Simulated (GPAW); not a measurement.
The system is SnSb (Stistaite).

```
Sb Sn
1.0
     2.15341    1.24327    3.57375
    -2.15341    1.24327    3.57375
     0.00000   -2.48655    3.57375
Sb Sn
1 1
Direct
  0.50000 0.50000 0.50000
  0.00000 0.00000 0.00000
```

- Program: GPAW 26.7.0
- Task: single point
- Functional: PBE
- Potentials or basis: GPAW PAW data sets (gpaw-data 1.2.1)
- Cutoff: 600 eV
- Basis: pw
- k mesh: 8 × 8 × 8
- Occupations: fermi-dirac, width 0.05 eV
- Spin: no spin polarisation

On this cell: pressure 1.5 GPa; largest force under 0.003 eV/Å; band gap on the k mesh none (metal or under the smearing width).

The same run follows on a disturbed copy (atoms moved at random, drawn with an rms of 0.05 Å):

```
CELL_PARAMETERS angstrom
2.15341 1.24327 3.57375
-2.15341 1.24327 3.57375
0.00000 -2.48655 3.57375
ATOMIC_POSITIONS crystal
Sb 0.50380 0.50316 0.50482
Sn 0.00639 0.99279 0.00745
```

Task: What changes?

Result: The energy (extrapolated to zero smearing) moves by +0.7 meV/atom; pressure 1.5 GPa; largest force 0.075 eV/Å; band gap on the k mesh none (metal or under the smearing width).

Forces on the atoms (eV/Å):
```
Sb   0.056 -0.033 -0.036
Sn  -0.056  0.033  0.036
```

Stress tensor (GPa, compression positive):
```
 1.75  0.01 -0.01
 0.01  1.76  0.01
-0.01  0.01  0.96
```

Timing: of two timed runs behind this (PBE single point; inputs of 2 atoms), the shorter needed 25 s of wall time and the longer 2.1 min, on one thread of Intel Xeon 6975P-C (Granite Rapids). The hosts were shared, so the times are rough.
